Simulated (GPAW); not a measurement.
# CuCl2 (P4/mmm) in GPAW: further runs

One crystal, CuCl2, is run at these levels: PBEsol; tasks: single point.

Program: GPAW 26.7.0. These are calculated values, not measurements. Logs are shortened: lines on timing, memory, paths and dates and some standing lists are left out, and cuts for length are marked. The log counts tension as positive stress, the text compression.

### Step 1. The crystal as given

Symmetry: P4/mmm, No. 123, tetragonal system. The conventional cell has a = 4.340 Å, b = 4.340 Å, c = 4.318 Å, α = 90.00°, β = 90.00°, γ = 90.00°. Around Cu (site symmetry 4/mmm) lie 4 Cl at 2.17 Å. Cl (site symmetry mmm) is surrounded by 2 Cu at 2.17 Å.

Measurements of this composition are mostly on another form, of space group No. 12.

### Step 2. Single point, PBEsol, 27.11 Å³/atom

The input, run.py:

```python
from ase import Atoms
from ase.dft.bandgap import bandgap
from ase.io import write
from ase.units import GPa
from gpaw import GPAW, PW, setup_paths

setup_paths.insert(0, '.')

atoms = Atoms(['Cu', 'Cl', 'Cl'],
              cell=[[4.33982208, 0.0, 0.0],
                    [0.0, 4.33982208, 0.0],
                    [0.0, 0.0, 4.317712]],
              scaled_positions=[[0.0, 0.0, 0.0],
                                [0.0, 0.5, 0.0],
                                [0.5, 0.0, 0.0]],
              pbc=True)

calc = GPAW(mode=PW(600),
            xc='PBEsol',
            kpts={'size': (6, 6, 6), 'gamma': True},
            occupations={'name': 'fermi-dirac', 'width': 0.05},
            nbands=25,
            convergence={'density': 1e-05, 'energy': 1e-05},
            maxiter=150,
            txt='gpaw.txt')
atoms.calc = calc
energy = atoms.get_potential_energy()
forces = atoms.get_forces()
stress = atoms.get_stress()
calc.write('gs.gpw')
write('result.traj', atoms)
print(f'Energy: {energy:.6f} eV')
print('Forces (eV/A):')
print(forces.round(4))
print('Stress (GPa):', (stress / GPa).round(3))
print('Fermi level:', round(calc.get_fermi_level(), 4), 'eV')
print(f'Gap: {bandgap(calc)[0]:.4f} eV, direct: {bandgap(calc, direct=True)[0]:.4f} eV')
```

Potentials or basis: PAW data sets generated in the run's folder for this functional, pw.

Started as:

```console
> gpaw-setup -f PBEsol Cl Cu
> OMP_NUM_THREADS=1 python run.py
```

gpaw.txt:

```text
__  _  _
 | _ |_)|_||  |
 |__||  | ||/\| - 26.7.0

Input parameters:
  mode=PW(ecut=600.0),
  convergence={'density': 1e-05, 'energy': 1e-05},
  kpts=MonkhorstPack(size=(6, 6, 6), gamma=True),
  maxiter=150,
  nbands=25,
  occupations=Occupations(name='fermi-dirac', width=0.05),
  xc=XC(name='PBEsol')

Diagonalizing LCAO Hamiltonian
Converting LCAO to pw mode
    .----------.
   /|          |
  / |          |
 *  |          |
 |  |          |
 |  .----------.
 | Cl         /
 |/          /
 Cu----Cl---*

Atoms  # Å, Bohr magnetons
|   | symbol |        x |        y |        z |    initial magnetic moments |
|---|--------|----------|----------|----------|-----------------------------|
| 0 |     Cu | 0.000000 | 0.000000 | 0.000000 | ( 0.0000,  0.0000,  0.0000) |
| 1 |     Cl | 0.000000 | 2.169911 | 0.000000 | ( 0.0000,  0.0000,  0.0000) |
| 2 |     Cl | 2.169911 | 0.000000 | 0.000000 | ( 0.0000,  0.0000,  0.0000) |

Unit cell  # Å
| periodic |        x |        y |        z |  lengths |    angles |
|----------|----------|----------|----------|----------|-----------|
|      yes | 4.339822 | 0.000000 | 0.000000 | 4.339822 | 90.000000 |
|      yes | 0.000000 | 4.339822 | 0.000000 | 4.339822 | 90.000000 |
|      yes | 0.000000 | 0.000000 | 4.317712 | 4.317712 | 90.000000 |

Number of symmetries: 16
Symmetry operations  # r_c * U_cc + t_c -> r_c
|    | kind |            matrix            |
|----|------|------------------------------|
|  0 |  E   |  1, 0, 0,  0, 1, 0,  0, 0, 1 |
|  1 |  σ   |  1, 0, 0,  0, 1, 0,  0, 0,-1 |
|  2 |  σ   |  1, 0, 0,  0,-1, 0,  0, 0, 1 |
|  3 |  C2  |  1, 0, 0,  0,-1, 0,  0, 0,-1 |
|  4 |  σ   |  0, 1, 0,  1, 0, 0,  0, 0, 1 |
|  5 |  C2  |  0, 1, 0,  1, 0, 0,  0, 0,-1 |
|  6 |  C4  |  0, 1, 0, -1, 0, 0,  0, 0, 1 |
|  7 |  S4  |  0, 1, 0, -1, 0, 0,  0, 0,-1 |
|  8 |  C4  |  0,-1, 0,  1, 0, 0,  0, 0, 1 |
|  9 |  S4  |  0,-1, 0,  1, 0, 0,  0, 0,-1 |
| 10 |  σ   |  0,-1, 0, -1, 0, 0,  0, 0, 1 |
| 11 |  C2  |  0,-1, 0, -1, 0, 0,  0, 0,-1 |
| 12 |  σ   | -1, 0, 0,  0, 1, 0,  0, 0, 1 |
| 13 |  C2  | -1, 0, 0,  0, 1, 0,  0, 0,-1 |
| 14 |  C2  | -1, 0, 0,  0,-1, 0,  0, 0, 1 |
| 15 |  i   | -1, 0, 0,  0,-1, 0,  0, 0,-1 |

BZ-sampling:
  Number of BZ points: 216
  Number of IBZ points: 40

  Monkhorst-Pack size: [6, 6, 6]
  Monkhorst-Pack shift: [0.08333333333333333, 0.08333333333333333, 0.08333333333333333]

K-points  # in reciprocal-cell coordinates
|     |                                coordinates |     weight |
|-----|--------------------------------------------|------------|
|   0 | (  0.00000000,   0.00000000,   0.00000000) | 0.00462963 |
|   1 | (  0.00000000,   0.00000000,   0.16666667) | 0.00925926 |
|   2 | (  0.00000000,   0.00000000,   0.33333333) | 0.00925926 |
|   3 | (  0.00000000,   0.00000000,   0.50000000) | 0.00462963 |
|   4 | (  0.16666667,   0.00000000,   0.00000000) | 0.01851852 |
|   5 | (  0.16666667,   0.00000000,   0.16666667) | 0.03703704 |
|   6 | (  0.16666667,   0.00000000,   0.33333333) | 0.03703704 |
|   7 | (  0.16666667,   0.00000000,   0.50000000) | 0.01851852 |
|   8 | (  0.16666667,   0.16666667,   0.00000000) | 0.01851852 |
|   9 | (  0.16666667,   0.16666667,   0.16666667) | 0.03703704 |
| ... |                                            |            |
|  39 | (  0.50000000,   0.50000000,   0.50000000) | 0.00462963 |

Plane wave coefficients: 2737
Cutoff: 600.0 eV

Spin-components: 1 (collinear spins)
Bands:           25
Projectors:      16
Spin-degeneracy: 2
Datatype:        complex128

Parallelization:
  kpt:    1
  domain: 1
  band:   1

Density:
  Valence electrons: 25.0
  Components: 1
  Grid points: [25 25 25]
  Charge: 0.0  # |e|

Potential:
  Grid points: [25 25 25]

species:
  Cu:
    name:    Copper
    Z:       29.0
    valence: 11
    core:    18
    charge:  0.0  # [|e|]
    compensation charges:
      type: gauss
      rc: 0.33  # [Å]
      lmax: 2
    cutoffs:
      filter: 2.06  # [Å]
      core: 2.43  # [Å]
    projectors
    | kind |    occ | energy [eV] | rcut [Å] |
    |------|--------|-------------|----------|
    |   4s |  1.000 |      -4.607 |    1.164 |
    |   4p |  0.000 |      -0.637 |    1.164 |
    |   3d | 10.000 |      -5.060 |    1.058 |
    |    s |        |      22.604 |    1.164 |
    |    p |        |      26.574 |    1.164 |
    |    d |        |      22.151 |    1.058 |

    Using partial waves for Cu as LCAO basis

  Cl:
    name:    Chlorine
    Z:       17.0
    valence: 7
    core:    10
    charge:  0.0  # [|e|]
    compensation charges:
      type: gauss
      rc: 0.25  # [Å]
      lmax: 2
    cutoffs:
      filter: 1.40  # [Å]
      core: 1.49  # [Å]
    projectors
    | kind |    occ | energy [eV] | rcut [Å] |
    |------|--------|-------------|----------|
    |   3s |  2.000 |     -20.615 |    0.794 |
    |   3p |  5.000 |      -8.561 |    0.794 |
    |    s |        |       6.597 |    0.794 |
    |    p |        |      18.651 |    0.794 |
    |    d |        |       0.000 |    0.794 |

    Using partial waves for Cl as LCAO basis

Reference energy: -70056.688869  # eV

eigensolver:
  PPCG
  Converge bands: occupied
  niter=2

density mixing:
  MSR1-Mixer
  Pratt-step length: 0.05
  Maximum mixing coefficient: 0.75
  Old densities: 10
  SVD Regularization: 0.005
  Good broyden scale: 1.0
  Trust region scale: 1.0
  Backstep threshold: 4.0
  History deletion threshold: 6.0
  Fourier metric: weight=20.0, sigma=0.015

occupation numbers:
  Fermi-Dirac:
    width: 0.0500  # eV

poisson solver:
  ecut: 4800.0  # eV

xc functional:
  name: PBEsol with 2 nearest neighbor stencil

convergence criteria:
- Maximum integral of absolute [dens]ity change: 1e-05 electrons / valence electron
- Maximum [total energy] change in last 3 cyles: 1e-05 eV / valence electron
- Maximum integral of absolute [eigenst]ate change: 4e-08 eV^2 / valence electron
maximum number of iterations: 150

SCF iterations
|iter     | |      energy | eigst |  dens |
|---------|-|-------------|-------|-------|
|iter:   1| |  -11.118970 | +0.09 |       |
|iter:   2| |  -10.159236 | -1.30 | -1.08 |
|iter:   3| |   -8.880201 | -1.20 | -1.17 |
|iter:   4| |   -8.846180 | -2.95 | -1.67 |
|iter:   5| |   -8.829758 | -3.23 | -1.80 |
|iter:   6| |   -8.828258 | -3.18 | -2.05 |
|iter:   7| |   -8.822474 | -3.73 | -2.23 |
|iter:   8| |   -8.822712 | -5.29 | -3.21 |
|iter:   9| |   -8.822616c| -6.28 | -3.31 |
|iter:  10| |   -8.822584c| -7.11 | -3.83 |
|iter:  11| |   -8.822575c| -7.69c| -4.34 |
|iter:  12| |   -8.822572c| -8.15c| -4.89 |
|iter:  13| |   -8.822572c| -8.80c| -5.89c|

Converged in 13 steps
Energy contributions relative to reference atoms: (reference = -70056.688869)

Energy contributions:
  Kinetic:           3.596359
  Coulomb:          -4.319245
  Zero:              0.125725
  External:          0.000000
  Xc:               -8.212626
  Entropy:          -0.025569
  Spinorbit:         0.000000
  ----------------------------
  Free energy:      -8.835356
  Extrapolated:     -8.822572

dipole moment: (-25.654796, -25.654796, -41.701389)  # |e|*Ang

Fermi level: 0.234
Eigenvalues  # (at kpt = [0.000, 0.000, 0.000])
| band index |      eig [eV] | occ [0-2] |
|------------|---------------|-----------|
|          0 |       -15.100 |     2.000 |
|        ... |               |           |
|          5 |        -2.378 |     2.000 |
|          6 |        -1.919 |     2.000 |
|          7 |        -1.901 |     2.000 |
|          8 |        -1.901 |     2.000 |
|          9 |        -1.725 |     2.000 |
|         10 |        -0.882 |     2.000 |
|         11 |        -0.633 |     2.000 |
|         12 |        -0.633 |     2.000 |
|         13 |         3.113 |     0.000 |
|         14 |         6.140 |     0.000 |
|         15 |         9.385 |     0.000 |
|         16 |        10.298 |     0.000 |
|         17 |        10.817 |     0.000 |
|         18 |        11.542 |     0.000 |
|         19 |        11.542 |     0.000 |
|         20 |        11.842 |     0.000 |
|        ... |               |           |
|         24 |        16.074 |     0.000 |

No gap
No difference between direct/indirect transitions

Forces  # eV/Ang
|        x |       y |       z |
|----------|---------|---------|
|  0.00000 | 0.00000 | 0.00000 |  # Cu   0
|  0.00000 | 0.00000 | 0.00000 |  # Cl   1
| -0.00000 | 0.00000 | 0.00000 |  # Cl   2

Stress tensor  # eV/Ang^3
|         x |         y |        z |
|-----------|-----------|----------|
| -0.038431 |  0.000000 | 0.000000 |
|  0.000000 | -0.038431 | 0.000000 |
|  0.000000 |  0.000000 | 0.000599 |

# Writing to gs.gpw (mode='')
```

Wall time 42 s (1 thread of Arm Neoverse V2, shared host); peak memory 0.21 GiB.

Results:

```yaml
Free_energy: -8.8354 eV
Pressure: 4.1 GPa
Band_gap_on_the_k_mesh: none (metal or under the smearing width)
```

Caveat: with this Cu data set, volumes or pressures lay over 1.5 % or 2 GPa off other programs in two to four cells of ten; the density grid can change from cell to cell, which puts small steps into energies and stress; this functional lacks dispersion, which binds the layers, so the pressure and a relaxed spacing across them are unreliable; an odd number of electrons without spin polarisation forces a metal; a magnetic or distorted state may lie lower; the run has no spin polarisation; semilocal functionals often make such compounds metallic where correlation or magnetic order opens a gap, which also shifts bond lengths.

### Step 3. Single point, PBEsol, 28.25 Å³/atom

run.py: that of step 2 with these lines changed.

```diff
@@ -9,4 +9,4 @@
 atoms = Atoms(['Cu', 'Cl', 'Cl'],
-              cell=[[4.33982208, 0.0, 0.0],
-                    [0.0, 4.33982208, 0.0],
+              cell=[[4.43023504, 0.0, 0.0],
+                    [0.0, 4.43023504, 0.0],
                     [0.0, 0.0, 4.317712]],
```

Potentials or basis: PAW data sets generated in the run's folder for this functional, pw.

Started as:

```console
> gpaw-setup -f PBEsol Cl Cu
> OMP_NUM_THREADS=1 python run.py
```

It took 48 s on 1 thread of Arm Neoverse V2, shared host; peak memory 0.21 GiB.

The run converged. Its results:

```yaml
Free_energy: -8.9186 eV
Pressure: 1.0 GPa
Band_gap_on_the_k_mesh: none (metal or under the smearing width)
```

Caveat: with this Cu data set, volumes or pressures lay over 1.5 % or 2 GPa off other programs in two to four cells of ten; the density grid can change from cell to cell, which puts small steps into energies and stress; this functional lacks dispersion, which binds the layers, so the pressure and a relaxed spacing across them are unreliable; an odd number of electrons without spin polarisation forces a metal; a magnetic or distorted state may lie lower; the run has no spin polarisation; semilocal functionals often make such compounds metallic where correlation or magnetic order opens a gap, which also shifts bond lengths.
